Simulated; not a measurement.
# InP (P6_3mc): a series of runs, part 2 of 2

## (3) Relaxation of cell and atoms, PBEsol, target pressure 5 GPa, at which the enthalpy is minimised

input.yaml reads:

```yaml
crystal:
  lattice:
    - [4.1681106533, 0.0, 0.0]
    - [-2.0840553266, 3.6096897115, 0.0]
    - [0.0, 0.0, 6.83999007]
  atoms:
    - { symbol: In, position: [0.3333333333, 0.6666666667, 0.00019625] }
    - { symbol: In, position: [0.6666666667, 0.3333333333, 0.50019625] }
    - { symbol: P, position: [0.3333333333, 0.6666666667, 0.37480475] }
    - { symbol: P, position: [0.6666666667, 0.3333333333, 0.87480475] }
kpoints:
  mp_grid: { grid: [7, 7, 4] }
scf:
  occupations: { method: fermi_dirac, width: 0.05 }
hamiltonian:
  xc: pbesol
  pseudopotentials: { kind: all_electron, lapw: { basis_error: 0.002 } }
output:
  forces: true
  stress: true
relax:
  f_tol: 0.01
  max_steps: 60
  cell: { p_target: 5 }
```

Potentials or basis: all-electron LAPW, scalar-relativistic.

The run is started by

```console
$ dft run input.yaml --threads 2 --pin off --max-ram 8192MiB --backend cpu --events-out ev --progress --plain --runs-dir out
```

The program printed:

```text
Warning: RAYON_NUM_THREADS=2 ignored (pool sized by the plan → 2); use --threads N
The last accepted step is kept in <dir> (removed where the run ends without a failure and the disk answers)
LAPW: plane waves up to 7.916 Å⁻¹, error target 2.0e-3 eV per atom; small_component_spin mean_spin; P in spheres of 1.076 Å, 13 of its electrons in bands, Dirac shells []; In in spheres of 1.402 Å, 21 of its electrons in bands, Dirac shells [] (how accurate: hamiltonian.pseudopotentials.lapw.basis_error, Limitations)
Engine: dft, x86_64-unknown-linux-gnu
Pseudopotentials: kind: all_electron
Pseudopotential: In, LAPW, valence charge 21, lapw/all_electron/scalar/gaussian/In, Koelling and Harmon's equation, gaussian nucleus
Pseudopotential: P, LAPW, valence charge 13, lapw/all_electron/scalar/gaussian/P, Koelling and Harmon's equation, gaussian nucleus
Functional definition: PBEsol
  exchange = pbesol_x
  correlation = pbesol_c
Crystal: 4 atoms, lattice volume = 102.912 Å³
Basis set: ecut = 238.74669701625655 eV, 869 PW (Γ), exchange–correlation at level 2
Bands: 41, of which v1, the nominal top of the filled ones, is band 34 counted from 1 (33 counted from 0)
Symmetry: 12 space group operations
Space group: P63mc (ITA 186), of the structure as read, at distance tolerance 4.7e-5 Å
k-points: 24 of 196 (time reversal used)
Non-local potential: In, projectors of the file, none
Non-local potential: P, projectors of the file, none
Initial density: superposition of atomic densities (chi_scale 0.1, normalization cell, long waves kept (reshape's long-wave potential 0.00 eV rms))
Initial wavefunctions: plane waves of lowest kinetic energy (no species holds an atomic orbital)
Functional: x = pbesol(κ = 0.804, μ = 0.12345679012345678), c = pbesol(β = 0.046)
iter 1 solved again at ethr=3.33e-3 eV; its pass at ethr=1.00e-1 eV (dr2=2.26e0 eV) is discarded
SCF iter   1: F=—  HF=-338535.423789 eV  |F-HF|=—  |Δ(HF+E_count)|=         —  Δρ=3.47e-2  dr2=2.27e0  ethr=3.33e-3  ⟨swp⟩=2.0  Hψ=6539  notcnv=0
[... 63 lines left out ...]
E sigma→0 (E₀):  -338534.533405 eV
Entropy (-TS):   -0.000001 eV (-0.000 meV/atom)
Fermi energy:    10.423317 eV
--- Per-component energies (eV) ---
  E_band       = -3117.184807
  E_kinetic    = 354453.251112
  E_xc         = -9792.461721
  E_electrostatic = -683195.322796  (all electrons and nuclei)
  E_smearing   = -0.000001  (= −TS)
  E_closure    = 0.000000  (closes the sum)
  E_atoms      = -338516.398847  (free atoms, spherical and without spin; not in F)
  Σ components = -338534.533406   (vs F -338534.533406, Δ=0.00e0)
  Basis errors (estimates in eV, not in F): energy 9.8e-4 per atom: plane waves 9.1e-4 (5.4e-4 summed), levels above the bands 3.2e-42, relativity 2.9e-8, radial functions 6.8e-5, core shells 2.8e-7; eigenvalues (radial functions only) 1.1e-6; not estimated: angular momenta, meshes, grids; target (lapw.basis_error) 2.0e-3; muffin-tin radii P 1.048 Å, In 1.366 Å
--- Forces (eV/Å), atoms counted from 1 ---
  atom   1  In    -0.00000000     0.00000000    -0.00214923
  atom   2  In     0.00000000     0.00000000    -0.00214923
  atom   3  P     -0.00000000     0.00000000     0.00215352
  atom   4  P      0.00000000    -0.00000000     0.00215352
  max |Σ_I F_I| component: 8.57e-6 eV/Å
--- Stress (GPa, compression-positive) ---
        4.982453       0.000000       0.000000
        0.000000       4.982453       0.000000
        0.000000       0.000000       4.998820
  P = ⅓ Tr σ = 4.9879 GPa (49.879 kbar)
--- Relaxed structure (4 steps of the walk, 4 accepted, 1 SCFs on fresh bases) ---
  F+E_penalty+E_count = -338534.53340562 eV   max|allowed force component| = 2.151e-3 eV/Å   (the final SCF, on the basis selected at the relaxed cell)
  cell:  # Å, volume = 95.1562 Å³
    - [4.0586476692407185, -2.810941123042872e-11, 1.827203513077923e-33]
    - [-2.0293238345960156, 3.5148919865870187, -1.1114023390540374e-33]
    - [7.496234460264136e-34, 1.874058615066034e-33, 6.670273906209263]
  atoms:
    - { symbol: In, position: [0.3333333333333333, 0.6666666666666666, 0.0005062046385556998] }
    - { symbol: In, position: [0.6666666666666666, 0.33333333333333337, 0.5005062046385558] }
    - { symbol: P, position: [0.3333333333333333, 0.6666666666666666, 0.3744947953614444] }
    - { symbol: P, position: [0.6666666666666666, 0.33333333333333337, 0.8744947953614444] }
```

It took 98 s on 2 threads of Intel Xeon at 2.50GHz (Skylake/Cascade Lake), shared host; peak memory 0.42 GiB.

What came out:

```
Free energy                                            : -338534.5334 eV
Relaxed volume                                         : 23.79 Å³/atom
Relaxed cell                                           : a = 4.059 Å, b = 4.059 Å, c = 6.670 Å, α = 90.00°, β = 90.00°, γ = 120.00°
Space group after relaxing (to 0.05 Å)                 : P6_3mc (No. 186)
Energy change on relaxing (the enthalpy is what falls) : +22.3 meV/atom
Ionic steps                                            : 5
Pressure after relaxing                                : 5.0 GPa
Band gap on the k mesh                                 : 0.98 eV
```

Forces on the atoms (eV/Å):
```
In   0.000  0.000 -0.002
In   0.000  0.000 -0.002
P    0.000  0.000  0.002
P    0.000  0.000  0.002
```

Step by step:
```tsv
step	energy change (eV)	largest force (eV/Å)	volume (Å³)
1	0.0000	0.0028	102.91
2	0.2309	0.0085	91.76
3	0.0759	0.0014	95.60
4	0.0892	0.0022	95.16
5	0.0892	0.0022	95.16
```

Final structure:
```
In P
1.0
     4.05865    0.00000    0.00000
    -2.02932    3.51489    0.00000
     0.00000    0.00000    6.67027
In P
2 2
Direct
  0.33333 0.66667 0.00051
  0.66667 0.33333 0.50051
  0.33333 0.66667 0.37449
  0.66667 0.33333 0.87449
```

Caveat: spin-orbit coupling is left out, which moves the levels of the heavy elements; an odd mesh through Γ misses points on the zone boundary, where band edges often lie. PBEsol gaps usually lie below the measured ones, often by a third to a half.

## (4) Relaxation of cell and atoms, PBEsol, target pressure 10 GPa, at which the enthalpy is minimised

Changes to input.yaml since step 3:

```diff
@@ -23,2 +23,2 @@
   max_steps: 60
-  cell: { p_target: 5 }
+  cell: { p_target: 10 }
```

The run is started by

```console
$ dft run input.yaml --threads 2 --pin off --max-ram 8192MiB --backend cpu --events-out ev --progress --plain --runs-dir out
```

Run time: 1.7 min. Hardware: 2 threads of Intel Xeon at 2.50GHz (Skylake/Cascade Lake), shared host; peak memory 0.42 GiB.

The run converged. Its results:

```yaml
Free_energy: -338534.3162 eV
Relaxed_volume: 22.61 Å³/atom
Relaxed_cell: a = 3.988 Å, b = 3.988 Å, c = 6.568 Å, α = 90.00°, β = 90.00°, γ = 120.00°
Space_group_after_relaxing_to_0.05_Å: P6_3mc (No. 186)
Energy_change_on_relaxing_the_enthalpy_is_what_falls: +76.6 meV/atom
Ionic_steps: 6
Pressure_after_relaxing: 10.0 GPa
Band_gap_on_the_k_mesh: 1.25 eV
```

Forces on the atoms (eV/Å):
```
In   0.000  0.000 -0.003
In   0.000  0.000 -0.003
P    0.000  0.000  0.003
P    0.000  0.000  0.003
```

The path:
| step | energy change (eV) | largest force (eV/Å) | volume (Å³) |
| --- | --- | --- | --- |
| 1 | 0.0000 | 0.0028 | 102.91 |
| 2 | 0.4379 | 0.0147 | 88.56 |
| 3 | 0.2820 | 0.0086 | 90.84 |
| 4 | 0.3059 | 0.0107 | 90.45 |
| 5 | 0.3064 | 0.0027 | 90.44 |
| 6 | 0.3064 | 0.0027 | 90.44 |

Final structure:
```yaml
crystal:
  lattice:
    - [3.98769, 0.00000, 0.00000]
    - [-1.99384, 3.45344, 0.00000]
    - [0.00000, 0.00000, 6.56751]
  atoms:
    - { symbol: In, position: [0.33333, 0.66667, 0.00086] }
    - { symbol: In, position: [0.66667, 0.33333, 0.50086] }
    - { symbol: P, position: [0.33333, 0.66667, 0.37414] }
    - { symbol: P, position: [0.66667, 0.33333, 0.87414] }
```

Caveat: spin-orbit coupling is left out, which moves the levels of the heavy elements; an odd mesh through Γ misses points on the zone boundary, where band edges often lie.

## (5) Relaxation of cell and atoms, PBEsol, target pressure 20 GPa, at which the enthalpy is minimised

Changes to input.yaml since step 4:

```diff
@@ -23,2 +23,2 @@
   max_steps: 60
-  cell: { p_target: 10 }
+  cell: { p_target: 20 }
```

The run is started by

```console
$ dft run input.yaml --threads 2 --pin off --max-ram 8192MiB --backend cpu --events-out ev --progress --plain --runs-dir out
```

Run time: 2.3 min. Hardware: 2 threads of Intel Xeon at 2.50GHz (Skylake/Cascade Lake), shared host; peak memory 0.43 GiB.

Results (log left out):

| Item | Value |
| --- | --- |
| Free energy | -338533.6905 eV |
| Relaxed volume | 20.90 Å³/atom |
| Relaxed cell | a = 3.879 Å, b = 3.879 Å, c = 6.418 Å, α = 90.00°, β = 90.00°, γ = 120.00° |
| Space group after relaxing (to 0.05 Å) | P6_3mc (No. 186) |
| Energy change on relaxing (the enthalpy is what falls) | +233.0 meV/atom |
| Ionic steps | 7 |
| Pressure after relaxing | 20.0 GPa |
| Band gap on the k mesh | 1.57 eV |

The path:
```tsv
step	energy change (eV)	largest force (eV/Å)	volume (Å³)
1	0.0000	0.0028	102.91
2	0.4350	0.0213	88.60
3	1.1469	0.0444	82.01
4	0.9196	0.0747	83.72
5	0.9278	0.0025	83.65
6	0.9320	0.0005	83.62
7	0.9320	0.0004	83.62
```

Final structure:
```cif
data_structure
_symmetry_space_group_name_H-M 'P 1'
_symmetry_Int_Tables_number 1
_cell_length_a 3.8786
_cell_length_b 3.8786
_cell_length_c 6.4182
_cell_angle_alpha 90.000
_cell_angle_beta 90.000
_cell_angle_gamma 120.000
_cell_volume 83.62
loop_
_atom_site_label
_atom_site_type_symbol
_atom_site_fract_x
_atom_site_fract_y
_atom_site_fract_z
_atom_site_occupancy
In1 In 0.33333 0.66667 0.00161 1
In2 In 0.66667 0.33333 0.50161 1
P1 P 0.33333 0.66667 0.37339 1
P2 P 0.66667 0.33333 0.87339 1
```

Caveat: the volume moved by over 15 %; spin-orbit coupling is left out, which moves the levels of the heavy elements; an odd mesh through Γ misses points on the zone boundary, where band edges often lie.

## (6) Relaxation of cell and atoms, PBEsol, target pressure 30 GPa, at which the enthalpy is minimised

Changes to input.yaml since step 5:

```diff
@@ -23,2 +23,2 @@
   max_steps: 60
-  cell: { p_target: 20 }
+  cell: { p_target: 30 }
```

Potentials or basis: all-electron LAPW, scalar-relativistic.

The run is started by

```console
$ dft run input.yaml --threads 2 --pin off --max-ram 8192MiB --backend cpu --events-out ev --progress --plain --runs-dir out
```

Wall time 2.2 min (2 threads of Intel Xeon at 2.50GHz (Skylake/Cascade Lake), shared host); peak memory 0.42 GiB.

It converged, with:

```yaml
Free_energy: -338532.9270 eV
Relaxed_volume: 19.67 Å³/atom
Relaxed_cell: a = 3.789 Å, b = 3.789 Å, c = 6.329 Å, α = 90.00°, β = 90.00°, γ = 120.00°
Space_group_after_relaxing_to_0.05_Å: P6_3mc (No. 186)
Energy_change_on_relaxing_the_enthalpy_is_what_falls: +423.9 meV/atom
Ionic_steps: 7
Pressure_after_relaxing: 30.0 GPa
Band_gap_on_the_k_mesh: 1.48 eV
```

Forces on the atoms (eV/Å):
```
In   0.000  0.000  0.003
In   0.000  0.000  0.003
P    0.000  0.000 -0.003
P    0.000  0.000 -0.003
```

The path:
| step | energy change (eV) | largest force (eV/Å) | volume (Å³) |
| --- | --- | --- | --- |
| 1 | 0.0000 | 0.0028 | 102.91 |
| 2 | 0.4361 | 0.0253 | 88.59 |
| 3 | 2.2302 | 0.0766 | 76.11 |
| 4 | 1.6145 | 0.0488 | 79.12 |
| 5 | 1.6827 | 0.0212 | 78.75 |
| 6 | 1.6956 | 0.0027 | 78.68 |
| 7 | 1.6956 | 0.0027 | 78.68 |

Final structure:
```
In P
1.0
     3.78878    0.00000    0.00000
    -1.89439    3.28118    0.00000
     0.00000    0.00000    6.32883
In P
2 2
Direct
  0.33333 0.66667 0.00299
  0.66667 0.33333 0.50299
  0.33333 0.66667 0.37201
  0.66667 0.33333 0.87201
```

Caveat: the volume moved by over 15 %; spin-orbit coupling is left out, which moves the levels of the heavy elements; an odd mesh through Γ misses points on the zone boundary, where band edges often lie. PBEsol gaps usually lie below the measured ones, often by a third to a half.

## (7) The runs side by side

```tsv
cell	gap on the mesh (eV)	pressure (GPa)
relaxed	0.63	0.0
relaxed to 5 GPa	0.98	5.0
relaxed to 10 GPa	1.25	10.0
relaxed to 20 GPa	1.57	20.0
relaxed to 30 GPa	1.48	30.0
```

Alike in all rows: task relaxation of cell and atoms; level PBEsol; potentials or basis all-electron LAPW, scalar-relativistic; no spin polarisation; k mesh 7 × 7 × 4; smearing fermi-dirac 0.05 eV; basis error allowed 0.002 eV/atom.

Caveats: spin-orbit coupling is left out, which moves the levels of the heavy elements; an odd mesh through Γ misses points on the zone boundary, where band edges often lie; the volume moved by over 15 % (some runs).

Compare energies only between runs with the same functional and basis.
